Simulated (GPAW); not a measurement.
# KCl (Sylvite) (Fm-3m) in GPAW: notebook, part 3 of 3

GPAW 26.7.0. The steps go on from the part before.

### 8 Summary

| task | level | potentials or basis | cutoff (eV) | older calculator (legacy_gpaw) | band path | band points | grid spacing | gap on the mesh (eV) | V0 of scaled cells (Å³/atom) | B0 (GPa) |
| --- | --- | --- | --- | --- | --- | --- | --- | --- | --- | --- |
| equation of state | PBE | GPAW PAW data sets (gpaw-data 1.2.1), pw | 600 | - | - | - | - | - | 32.48 | 16 |
| equation of state | PBE+D3(BJ) | GPAW PAW data sets (gpaw-data 1.2.1), pw | 600 | - | - | - | - | - | 30.70 | 19 |
| equation of state | optB88-vdW | GPAW PAW data sets (gpaw-data 1.2.1), pw | 600 | yes | - | - | - | - | - | - |
| band structure | PBE | GPAW PAW data sets (gpaw-data 1.2.1), fd | - | - | GXWKGLUWLK,UX | 100 | 0.16 Å | 5.19 | - | - |
| band structure | r2SCAN | GPAW PAW data sets (gpaw-data 1.2.1), pw | 600 | - | GXWKGLUWLK,UX | 60 | - | 5.83 | - | - |
| equation of state | r2SCAN | GPAW PAW data sets (gpaw-data 1.2.1), pw | 600 | - | - | - | - | - | - | - |

Alike in all rows: no spin polarisation; cell as given; k mesh 7 × 7 × 7; smearing fermi-dirac 0.05 eV.

Caveats: the PAW data sets were made with another functional, which shifts forces and pressure a little (some runs); the fit is doubtful: noisy points or a state that changes with volume (some runs).

Absolute energies hang on the potentials; compare differences alone.

### 9 Comparison with measurements

Step 5. Measured gap of KCl: 8.68 eV (a printed reference work, monograph). This calculation gives 5.19 eV (-3.49 eV). The value is that of PBE, without temperature or zero-point motion. Semilocal functionals fall short of measured gaps as a rule.

Step 6. A measured gap of KCl is 8.68 eV (a printed reference work, monograph); the calculated 5.83 eV misses it by -2.85 eV. The value is that of r2SCAN, without temperature or zero-point motion.

Wall-clock times with 2 atoms in the input: PBE equation of state, 60 s; optB88-vdW equation of state, 64 s; PBE+D3(BJ) equation of state, 67 s; r2SCAN band structure, 2.1 min; r2SCAN equation of state, 3.4 min; PBE band structure, 5.2 min. They ran on one thread of Intel Xeon Platinum 8488C (Sapphire Rapids). The times give a sense of scale, and aren't a controlled comparison. The hosts were shared with other jobs, which can slow a run.
